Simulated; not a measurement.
# LaSb2

Level of theory: DFT, PBE with spin–orbit coupling, two-component spinors; plane waves to 420 eV with PAW datasets, 6×6×2 k-mesh, Gaussian smearing of 0.05 eV; PAW files: the program's generated set soft_2.

```cif
data_structure
_symmetry_space_group_name_H-M 'Cmce'
_symmetry_Int_Tables_number 64
_cell_length_a 6.3665
_cell_length_b 6.2525
_cell_length_c 18.7216
_cell_angle_alpha 90.000
_cell_angle_beta 90.000
_cell_angle_gamma 90.000
_cell_volume 745.23
loop_
_atom_site_label
_atom_site_type_symbol
_atom_site_symmetry_multiplicity
_atom_site_Wyckoff_symbol
_atom_site_fract_x
_atom_site_fract_y
_atom_site_fract_z
_atom_site_occupancy
La1 La 8 f 0.50000 0.86564 0.89067 1
Sb1 Sb 8 f 0.50000 0.87034 0.56272 1
Sb2 Sb 8 e 0.75000 0.13036 0.75000 1
```

The chain of runs began from a structure of the Materials Project database, expanded in volume; all values here are this work's own. Such entries can be computed or ordered models and not known phases.

The pressure at this geometry is 0.0 GPa.

Question: Which orbitals carry the states at the Fermi level, and how many states are there?

Answer: Within 0.1 eV of it: Sb 5p 64 %, La 5d 24 %, La 4f 8 % (shares among the projected shells). The Fermi level sits on a steep edge: the density of states is 6.0, 2.8 and 1.7 states/eV per cell at −0.1, 0 and +0.1 eV.

Density of states (tetrahedra, averaged over 0.4 eV; states/eV per cell of 12 atoms; energy in eV from the Fermi level; projections on Löwdin-orthogonalised atomic orbitals, summed over sites):

| E | total | Sb 5p | La 5d | La 4f j=5/2 | La 4f j=7/2 | Sb 5s |
| --- | --- | --- | --- | --- | --- | --- |
| -6.45 | 0.4 | 0.0 | 0.0 | 0.0 | 0.0 | 0.4 |
| -6.05 | 0.0 | 0.0 | 0.0 | 0.0 | 0.0 | 0.0 |
| -5.65 | 0.0 | 0.0 | 0.0 | 0.0 | 0.0 | 0.0 |
| -5.25 | 0.0 | 0.0 | 0.0 | 0.0 | 0.0 | 0.0 |
| -4.85 | 0.0 | 0.0 | 0.0 | 0.0 | 0.0 | 0.0 |
| -4.45 | 0.7 | 0.6 | 0.1 | 0.0 | 0.0 | 0.0 |
| -4.05 | 2.2 | 1.8 | 0.2 | 0.0 | 0.0 | 0.1 |
| -3.65 | 4.8 | 3.7 | 0.6 | 0.0 | 0.0 | 0.2 |
| -3.25 | 6.6 | 4.8 | 0.8 | 0.0 | 0.0 | 0.2 |
| -2.85 | 6.7 | 5.0 | 0.9 | 0.0 | 0.0 | 0.2 |
| -2.45 | 9.6 | 7.0 | 1.6 | 0.0 | 0.1 | 0.4 |
| -2.05 | 10.0 | 7.2 | 1.8 | 0.0 | 0.1 | 0.3 |
| -1.65 | 11.9 | 8.1 | 2.9 | 0.1 | 0.1 | 0.2 |
| -1.25 | 11.7 | 7.6 | 3.2 | 0.1 | 0.1 | 0.3 |
| -0.85 | 12.3 | 7.7 | 3.6 | 0.2 | 0.3 | 0.2 |
| -0.45 | 9.2 | 5.8 | 2.5 | 0.3 | 0.2 | 0.2 |
| -0.05 | 4.8 | 3.1 | 1.1 | 0.2 | 0.1 | 0.1 |
| 0.35 | 2.4 | 1.4 | 0.5 | 0.1 | 0.1 | 0.2 |
| 0.75 | 5.6 | 2.8 | 1.6 | 0.4 | 0.3 | 0.3 |
| 1.15 | 6.5 | 2.3 | 2.1 | 0.8 | 0.6 | 0.3 |
| 1.55 | 8.9 | 2.1 | 2.4 | 2.4 | 1.3 | 0.3 |
| 1.95 | 41.3 | 1.8 | 6.0 | 25.4 | 6.4 | 0.3 |

Wall time of the runs with 12 atoms in the input: PBE single point, 46 s; PBE single point with spin-orbit coupling, 2.5 min. They ran on 4 threads of Intel Xeon 6975P-C (Granite Rapids). Launch command: `dft run input.yaml --threads 4 --pin off --max-ram 8192MiB --backend cpu --events-out ev --progress --plain --runs-dir out`. This isn't a like-for-like benchmark. The hosts were shared with other jobs. The program was a development build.
